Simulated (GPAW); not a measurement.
# Hf (P6_3/mmc) in GPAW: a series of runs, part 2 of 2

GPAW 26.7.0. Earlier steps stand in the parts before.

## Step 4: Relaxation of cell and atoms, revPBE+D4

The input, run.py:

```python
from ase.calculators.mixing import SumCalculator
from ase.filters import FrechetCellFilter
from ase.io import read, write
from ase.optimize import FIRE
from dftd4.ase import DFTD4
from gpaw import GPAW, PW

atoms = read('Hf.xyz')

calc = GPAW(mode=PW(600),
            xc='revPBE',
            kpts={'size': (10, 10, 5), 'gamma': True},
            occupations={'name': 'fermi-dirac', 'width': 0.05},
            nbands=24,
            convergence={'density': 1e-05, 'forces': 0.0001},
            maxiter=150,
            txt='gpaw.txt')
atoms.calc = SumCalculator([calc, DFTD4(method='revpbe')])
opt = FIRE(FrechetCellFilter(atoms), trajectory='relax.traj', logfile='-')
done = opt.run(fmax=0.02, steps=40)
calc.write('gs.gpw')
write('result.traj', atoms)
print('Converged:', done)
print('Cell:', atoms.cell.cellpar().round(4))
print('Volume:', round(atoms.get_volume(), 4))
print(atoms.get_scaled_positions().round(5))
```

The input, Hf.xyz:

```xyz
2
Lattice="3.1967000000 0.0000000000 0.0000000000 -1.5983500000 2.7684234083 0.0000000000 0.0000000000 0.0000000000 5.0578000000" Properties=species:S:1:pos:R:3 pbc="T T T"
Hf     1.5983500002      0.9228078027      3.7933500000
Hf    -0.0000000002      1.8456156056      1.2644500000
```

Potentials or basis: the program's PAW data sets (release 1.2.1) made for this functional, pw.

Command:

```sh
$ OMP_NUM_THREADS=1 python run.py
```

gpaw.txt:

```text
__  _  _
 | _ |_)|_||  |
 |__||  | ||/\| - 26.7.0

Input parameters:
  mode=PW(ecut=600.0),
  convergence={'density': 1e-05, 'forces': 0.0001},
  kpts=MonkhorstPack(size=(10, 10, 5), gamma=True),
  maxiter=150,
  nbands=24,
  occupations=Occupations(name='fermi-dirac', width=0.05),
  xc=XC(name='revPBE')

Diagonalizing LCAO Hamiltonian
Converting LCAO to pw mode

           Hf

        Hf

Atoms  # Å, Bohr magnetons
|   | symbol |         x |        y |        z |    initial magnetic moments |
|---|--------|-----------|----------|----------|-----------------------------|
| 0 |     Hf |  1.598350 | 0.922808 | 3.793350 | ( 0.0000,  0.0000,  0.0000) |
| 1 |     Hf | -0.000000 | 1.845616 | 1.264450 | ( 0.0000,  0.0000,  0.0000) |

Unit cell  # Å
| periodic |         x |        y |        z |  lengths |     angles |
|----------|-----------|----------|----------|----------|------------|
|      yes |  3.196700 | 0.000000 | 0.000000 | 3.196700 |  90.000000 |
|      yes | -1.598350 | 2.768423 | 0.000000 | 3.196700 |  90.000000 |
|      yes |  0.000000 | 0.000000 | 5.057800 | 5.057800 | 120.000000 |

Number of symmetries: 12
Symmetry operations  # r_c * U_cc + t_c -> r_c
|    | kind |            matrix            |
|----|------|------------------------------|
|  0 |  σ   |  1, 1, 0,  0,-1, 0,  0, 0, 1 |
|  1 |  S6  |  1, 1, 0, -1, 0, 0,  0, 0,-1 |
|  2 |  E   |  1, 0, 0,  0, 1, 0,  0, 0, 1 |
|  3 |  C2  |  1, 0, 0, -1,-1, 0,  0, 0,-1 |
|  4 |  C2  |  0, 1, 0,  1, 0, 0,  0, 0,-1 |
|  5 |  C3  |  0, 1, 0, -1,-1, 0,  0, 0, 1 |
|  6 |  S6  |  0,-1, 0,  1, 1, 0,  0, 0,-1 |
|  7 |  σ   |  0,-1, 0, -1, 0, 0,  0, 0, 1 |
|  8 |  σ   | -1, 0, 0,  1, 1, 0,  0, 0, 1 |
[... 172 lines left out ...]
Stress tensor  # eV/Ang^3
|         x |         y |         z |
|-----------|-----------|-----------|
| -0.019817 | -0.000000 |  0.000000 |
| -0.000000 | -0.019817 | -0.000000 |
|  0.000000 | -0.000000 | -0.016995 |

Forces  # eV/Ang
|        x |       y |        z |
|----------|---------|----------|
| -0.00000 | 0.00000 | -0.00000 |  # Hf   0
|  0.00000 | 0.00000 |  0.00000 |  # Hf   1

Interpolating wave functions to new cell

           Hf
[... 412 lines left out ...]
Stress tensor  # eV/Ang^3
|         x |         y |         z |
|-----------|-----------|-----------|
| -0.015164 | -0.000000 |  0.000000 |
| -0.000000 | -0.015164 |  0.000000 |
|  0.000000 |  0.000000 | -0.012974 |

Forces  # eV/Ang
|       x |        y |        z |
|---------|----------|----------|
| 0.00000 |  0.00000 |  0.00000 |  # Hf   0
| 0.00000 | -0.00000 | -0.00000 |  # Hf   1

Interpolating wave functions to new cell

           Hf
[... 623 lines left out ...]
Stress tensor  # eV/Ang^3
|         x |         y |         z |
|-----------|-----------|-----------|
| -0.011693 | -0.000000 |  0.000000 |
| -0.000000 | -0.011693 | -0.000000 |
|  0.000000 | -0.000000 | -0.010280 |

Forces  # eV/Ang
|       x |        y |        z |
|---------|----------|----------|
| 0.00000 |  0.00000 | -0.00001 |  # Hf   0
| 0.00000 | -0.00000 |  0.00001 |  # Hf   1

Interpolating wave functions to new cell

           Hf
[... 630 lines left out ...]
Forces  # eV/Ang
|        x |        y |        z |
|----------|----------|----------|
|  0.00000 |  0.00000 | -0.00003 |  # Hf   0
| -0.00000 | -0.00000 |  0.00003 |  # Hf   1

# Writing to gs.gpw (mode='')
```

What came out:

```
Free energy                            : -14.9065 eV
Relaxed volume                         : 22.61 Å³/atom
Relaxed cell                           : a = 3.210 Å, b = 3.210 Å, c = 5.067 Å, α = 90.00°, β = 90.00°, γ = 120.00°
Space group after relaxing (to 0.05 Å) : P6_3/mmc (No. 194)
Energy gained by relaxing              : 0.7 meV/atom
Ionic steps                            : 9
Pressure after relaxing                : 0.0 GPa
Band gap on the k mesh                 : none (metal or under the smearing width)
Dispersion energy per atom             : -0.264 eV
```

The path:
```tsv
step	energy change (eV)	largest force (eV/Å)	pressure (GPa)	volume (Å³)
1	0.0000	0.0000	1.09	44.76
2	-0.0006	0.0000	0.84	44.86
3	-0.0013	0.0000	0.40	45.04
4	-0.0014	0.0000	-0.12	45.26
5	-0.0014	0.0000	-0.11	45.26
6	-0.0014	0.0000	-0.10	45.25
7	-0.0014	0.0000	-0.08	45.25
8	-0.0015	0.0000	-0.06	45.24
9	-0.0015	0.0000	-0.03	45.23
```

Final structure:
```
CELL_PARAMETERS angstrom
3.21040 0.00000 0.00000
-1.60520 2.78028 0.00000
0.00000 0.00000 5.06679
ATOMIC_POSITIONS crystal
Hf 0.66667 0.33333 0.75000
Hf 0.33333 0.66667 0.25000
```

Levels at points of the mesh, in eV from the Fermi level:
| k point | band 10 | band 11 | band 12 | band 13 | band 14 | band 15 |
| --- | --- | --- | --- | --- | --- | --- |
| (0.00, 0.00, 0.00) | -3.64 | 0.57 | 1.20 | 1.20 | 1.50 | 2.01 |
| (0.50, 0.50, 0.00) | -2.69 | -2.18 | -0.86 | 0.80 | 0.87 | 1.68 |

Caveat: the real-space grid changes only in steps as the cell moves; pairwise dispersion overbinds metals, which lowers pressure and volume.

## Step 5: Overview

| level | potentials or basis | optimizer | fmax | max steps | gap on the mesh (eV) | pressure (GPa) | relaxed volume (Å³/atom) |
| --- | --- | --- | --- | --- | --- | --- | --- |
| PBE+D4 | GPAW PAW data sets (gpaw-data 1.2.1), pw | LBFGS | 0.02 eV/Å | 60 | none | 0.0 | 22.25 |
| PBEsol+D3(BJ) | PAW data sets generated in the run's folder for this functional, pw | BFGS | 0.05 eV/Å | 40 | none | 0.3 | 20.88 |
| revPBE+D4 | the program's PAW data sets (release 1.2.1) made for this functional, pw | FIRE | 0.02 eV/Å | 40 | none | 0.0 | 22.61 |

Alike in all rows: task relaxation of cell and atoms; no spin polarisation; cell relaxed; k mesh 10 × 10 × 5; cutoff (eV) 600; smearing fermi-dirac 0.05 eV.

Caveats: the real-space grid changes only in steps as the cell moves; pairwise dispersion overbinds metals, which lowers pressure and volume.

Total energies depend on the potentials used, so only differences within one code and one set of settings carry meaning.
